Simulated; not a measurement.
FePbO3:

```
Pb Fe O
1.0
     3.94754    0.00000    0.00000
     0.00000    3.94754    0.00000
     0.00000    0.00000    3.94754
Pb Fe O
1 1 3
Direct
  0.00000 0.00000 0.00000
  0.50000 0.50000 0.50000
  0.00000 0.50000 0.50000
  0.50000 0.00000 0.50000
  0.50000 0.50000 0.00000
```

Measurements of this composition are mostly on another form, of space group No. 63.

* Program: an electronic-structure code
* Task: relaxation of cell and atoms
* Functional: r2SCAN
* Potentials or basis: built-in PAW
* Cutoff: 500 eV (not typed: the program's choice for these potentials)
* k mesh: 5 × 5 × 5
* Occupations: fermi-dirac, width 0.05 eV
* Spin: collinear spin, ferromagnetic start
* Starting moments: [0.0, 3.0, 0.0, 0.0, 0.0] μB

At the start: volume 12.30 Å³/atom.

How do energy, volume and symmetry change on relaxing?

It ends after 5 steps and the volume is 11.54 Å³/atom (-6.2 %); space group Pm-3m (No. 221, to 0.05 Å); moment 3.98 μB per cell.

Step by step:
```
step  energy change (eV)  largest force (eV/Å)  volume (Å³)
   1              0.0000                0.0000        61.51
   2             -0.1194                0.0000        58.35
   3             -0.1236                0.0000        57.64
   4             -0.1236                0.0000        57.70
   5             -0.1207                0.0000        57.70
```

Final structure:
```xyz
5
Lattice="3.8642 0.0000 0.0000 0.0000 3.8642 0.0000 0.0000 0.0000 3.8642" Properties=species:S:1:pos:R:3 pbc="T T T"
Pb    0.0000    0.0000    0.0000
Fe    1.9321    1.9321    1.9321
O     0.0000    1.9321    1.9321
O     1.9321    0.0000    1.9321
O     1.9321    1.9321    0.0000
```

Caveat: the magnetic or orbital state may not be the lowest; the plane-wave basis is chosen anew once the cell has moved, so the energies of steps on either side of that aren't comparable; a cell with one magnetic atom can't hold antiferromagnetic order, which such compounds often take; the PAW data sets come from PBE, with cores solved anew for the run's functional, which leaves a small shift of forces and pressure.

Timing: a run of the r2SCAN cell relaxation behind this (5 atoms in its input) took 29 s of wall time on 2 threads of Arm Neoverse V1, with a peak memory of 0.49 GiB. Command: `dft run input.yaml --threads 2 --pin off --max-ram 5632MiB --backend cpu --events-out ev --progress --plain --runs-dir out`. The host was shared, so the time is rough. The program was a development build.
